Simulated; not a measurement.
**Relaxing NaNbSe2**

Theory: DFT PBE, scalar-relativistic, plane waves, PAW. Cutoff 420 eV, Γ-centred k mesh, Gaussian smearing, no spin polarisation in the final step.

The start is a database structure of NaNbSe2, space group P6_3/mmc (No. 194).

```
CELL_PARAMETERS angstrom
3.47600 0.00000 0.00000
-1.73800 3.01030 0.00000
0.00000 0.00000 15.36600
ATOMIC_POSITIONS crystal
Na 0.00000 0.00000 0.00000
Na 0.00000 0.00000 0.50000
Nb 0.00000 0.00000 0.25000
Nb 0.00000 0.00000 0.75000
Se 0.33333 0.66667 0.14100
Se 0.66667 0.33333 0.64100
Se 0.33333 0.66667 0.35900
Se 0.66667 0.33333 0.85900
```

Steps on the 12×12×4 mesh (8 atoms). 4 of 7 steps are shown, and the free energy counts from the last. Trial steps that were taken back and renewals of the plane-wave basis can be among the rows.

```tsv
step	ΔF (meV/atom)	V (Å³/atom)	P (GPa)	largest force component (eV/Å)
1	14.9	20.10	2.63	0.066
2	9.1	21.40	-1.35	0.253
3	0.2	20.89	-0.45	0.025
7	0.0	20.76	0.00	0.000
```

A final relaxation ran on a 12×12×4 mesh. The relaxed crystal, P6_3/mmc (No. 194):

```
Na Nb Se
1.0
     3.57325    0.00000    0.00000
    -1.78663    3.09453    0.00000
     0.00000    0.00000   15.01670
Na Nb Se
2 2 4
Direct
  0.00000 0.00000 0.00000
  0.00000 0.00000 0.50000
  0.00000 0.00000 0.25000
  0.00000 0.00000 0.75000
  0.33333 0.66667 0.14049
  0.66667 0.33333 0.64049
  0.33333 0.66667 0.35951
  0.66667 0.33333 0.85951
```

```yaml
Volume_per_atom: 20.76 Å³
Density: 5.48 g/cm³
Energy_over_the_elements: -1.021 eV/atom
Gap_on_the_12×12×4_mesh: 0.50 eV
```

Energies over the elements count from the elements' standard structures at the same level, with no empirical corrections.

The final run used a 12×12×4 mesh on its 8-atom cell and 0.02 eV smearing.

A structure relaxed within its symmetry needn't be a true minimum.

Cost: 2 runs of about 3.9 core-minutes in all, on Arm Neoverse V2 (shared hosts).